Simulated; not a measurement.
SiNi3:

```xyz
4
Lattice="1.2928 0.7464 7.6620 -1.2928 0.7464 7.6620 0.0000 -1.4928 7.6620" Properties=species:S:1:pos:R:3 pbc="T T T"
Ni    0.0000    0.0000    5.8553
Ni    0.0000    0.0000   11.4930
Ni    0.0000    0.0000   17.1307
Si    0.0000    0.0000    0.0000
```

The cell comes from a database or a generator and needn't be the stable form of this composition.

Program: an electronic-structure code. Alike in all runs: potentials or basis all-electron LAPW, scalar-relativistic; spin collinear, ferromagnetic start; cell as given; k mesh 12 × 12 × 12; smearing fermi-dirac 0.05 eV.

Order these runs on this cell by their pressure, lowest first.
A. level r2SCAN; cutoff (eV) 280; basis error allowed 0.002 eV/atom
B. level PBEsol; cutoff (eV) 303; basis error allowed 0.001 eV/atom
C. level PBEsol+U; U Ni d U = 6 eV; cutoff (eV) 280; basis error allowed 0.002 eV/atom
D. level PBEsol+U; U Ni d U = 8 eV; cutoff (eV) 280; basis error allowed 0.002 eV/atom
E. level LDA; cutoff (eV) 280; basis error allowed 0.002 eV/atom

E (-12.6 GPa), B (-6.3 GPa), A (-3.8 GPa), C (-1.9 GPa), D (0.2 GPa).

Caveats: the magnetic state may not be the lowest (some runs); U is the effective U less J, on atomic orbitals that reach past the spheres (some runs); the U is typed as a test and isn't derived for this compound (some runs).

Not every run made on this cell is shown here.

Run times: 5 timed runs behind this (inputs of 4 atoms) needed 1.7 to 18 min of wall time each (median 6.3 min), on 4 threads of various Arm Neoverse and Intel Xeon processors. Among them: LDA band structure, 1.7 min; PBEsol single point, 1.8 min; r2SCAN band structure, 6.3 min. This isn't a like-for-like benchmark. The hosts were shared, so the times are rough. The program was a development build.
